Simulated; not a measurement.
Theory: DFT PBE+D3(BJ), scalar-relativistic, plane waves, PAW. All cells share a 420 eV cutoff and Γ-centred k meshes spaced at most about 0.3 Å⁻¹ (about 0.25 or finer for metals, 2π included). No spin polarisation.

Temperature and zero-point effects are left out.

Compare these two cells of SiGe, each relaxed at this level.

A.

```
Si Ge
1.0
     1.96913    1.13688    6.49760
    -1.96913    1.13688    6.49760
     0.00000   -2.27375    6.49760
Si Ge
2 2
Direct
  0.43874 0.43874 0.43874
  0.56126 0.56126 0.56126
  0.73176 0.73176 0.73176
  0.26824 0.26824 0.26824
```

B.

```
Si Ge
1.0
     0.00000    2.77212    2.77212
     2.77212    0.00000    2.77212
     2.77212    2.77212    0.00000
Si Ge
1 1
Direct
  0.00000 0.00000 0.00000
  0.25000 0.25000 0.25000
```

Problem. Which is lower in energy, and by how much?

Solution. B is lower, by 271 meV/atom. A has space group R-3m (No. 166), 21.8 Å³/atom and no gap on its mesh; B has the zinc blende type, space group F-43m (No. 216), 21.3 Å³/atom and a gap of 0.56 eV. Counting Ge atoms around Si (those within 1.25 times the shortest such distance or 1.15 times the sum of covalent radii, 1.27 where that leaves under three), A has Si 3 and B has Si 4. In A, Si is surrounded by 1 Si at 2.39 Å and 3 Ge at 2.41 Å; Ge is surrounded by 3 Si at 2.41 Å. In B, Si has 4 Ge at 2.40 Å; Ge has 4 Si at 2.40 Å. Origin: A, invented; B, reached from a Materials Project cell.

Kohn–Sham gaps at this level usually fall short of measured ones. Cells relaxed within their symmetry can be saddle points.
